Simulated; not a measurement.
# Field gradients at the nuclei in LiSbWO6

The cell is a computed structure from the Materials Project (it need not be an observed phase), taken as it stands.

Space group Imma (No. 74); a = 7.2087, b = 7.4259, c = 10.3456 Å.

| site | Wyckoff | site symmetry | x | y | z |
| --- | --- | --- | --- | --- | --- |
| Li | 4b | 2/m.. | 0.0000 | 0.0000 | 0.5000 |
| Sb | 4d | .2/m. | 0.2500 | 0.2500 | 0.7500 |
| W | 4a | 2/m.. | 0.0000 | 0.5000 | 0.0000 |
| O7 | 16j | 1 | 0.1941 | 0.4437 | 0.8777 |
| O8 | 4e | mm2 | 0.0000 | 0.2500 | 0.6656 |
| O15 | 4e | mm2 | 0.5000 | 0.2500 | 0.4451 |

One atom of each set is listed; the run and its k-mesh use a cell of 18 atoms with edges of 7.32, 7.32, 7.32 Å.

All values are calculated (DFT, PBE, plane waves and PAW, scalar-relativistic, 420 eV cutoff, Γ-centred 5×5×5 k-points, Fermi–Dirac smearing 0.02 eV), not measured.

C_Q = eQV_zz/h, which is 24.18 MHz for Q = 1 b and V_zz = 10²¹ V/m²; η = (V_xx − V_yy)/V_zz. ν_Q = 3|C_Q|/[2I(2I − 1)].

⁷Li: I = 3/2, Q = -40.10 mb; 121Sb: I = 5/2, Q = -543.0 mb; ¹⁷O: I = 5/2, Q = -25.58 mb. Q values from Pyykkö, Mol. Phys. 116, 1328 (2018).

| site | atoms | first shell | C_Q (MHz) | η | ν_Q (MHz) |
| --- | --- | --- | --- | --- | --- |
| Li | 2 | 6 O at 2.53–2.58 Å | -0.211 | 0.31 | 0.106 |
| Sb | 2 | 6 O at 1.99–2.00 Å | 27.0 | 0.94 | 4.05 |
| O7 | 8 | 1 W at 1.93 Å, 1 Sb at 1.99 Å, angle 137°; also 1 Li at 2.58 Å | -4.96 | 0.20 | 0.745 |
| O8 | 2 | 2 Sb at 2.00 Å, angle 128°; also 2 Li at 2.53 Å | 6.22 | 0.82 | 0.933 |
| O15 | 2 | 2 W at 1.94 Å, angle 146° | -2.03 | 0.37 | 0.304 |

At O15 V_zz runs parallel to the line that joins its two neighbours (within 1°).

W has no stable isotope with a ground-state quadrupole moment in the table, so these sites are left out.

The largest force is 0.6 eV/Å, so the atoms aren't at the calculated equilibrium and relaxing them would move these values. Without spin–orbit coupling the gradients at and beside W can be off by some per cent, at some sites by more. With these PAW files V_zz is typically within 2 to 3 % of all-electron values, but misses above 10 % occur on Li, Sb. Where η is near 1 the sign of V_zz means little.

Time and hardware: the run behind this (18 atoms in its input) took 55 s on one thread of Arm Neoverse V2. The command was `dft run input.yaml --threads 1 --pin off --max-ram 2560MiB --backend cpu --events-out ev --progress --plain --runs-dir out`. The host was shared, and the program was a development build.
